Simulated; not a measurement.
ClF (P2_1/c) from a database structure, relaxed with r2SCAN+rVV10. The symmetry is P2_1/c (No. 14, monoclinic); conventional cell a = 6.145 Å, b = 3.767 Å, c = 6.324 Å, β = 104.6°, 17.70 Å³ an atom. Cl has 1 F at 1.66 Å; F has 1 Cl at 1.66 Å.

The questions ask for values computed with an electronic-structure code on this geometry. (Simulation; spin polarisation is off.)

Problem. Is there a gap with PBE, and of what kind?

Solution. The PBE gap is direct at Y₂: 1.99 eV.

Problem. Estimate the gap with r2SCAN on 4×8×4.

Solution. With r2SCAN the gap is 2.41 eV and direct, at Y₂. The gap differs by +0.42 eV from PBE's.

Problem. What does HSE06 give for the gap (4×4×4 mesh)?

Solution. HSE06 gives an indirect gap of 3.80 eV, from Γ to Y₂; the least direct gap is 3.81 eV at Y₂. Least and direct gap differ so little that the kind isn't settled. The gap differs by +1.81 eV from PBE's.

Problem. How does the gap change from PBE to PBE0 (4×4×4)?

Solution. With PBE0 the valence top lies at Γ and the conduction bottom at Y₂, 4.577 eV higher; the smallest vertical gap, at Y₂, is 4.584 eV. Least and direct gap differ so little that the kind isn't settled. The gap differs by +2.59 eV from PBE's.

Problem. Roughly how does the cost of the HSE06 run (4×4×4) compare with r2SCAN's (4×8×4)?

Solution. About 14 times as much (16 core-minutes against 70 core-seconds, on 4 threads of Intel(R) Xeon(R) Processor @ 2.50GHz (Skylake/Cascade Lake), with other jobs on the host).

The meshes of the hybrids are coarse, so their gaps aren't converged to the digits shown.
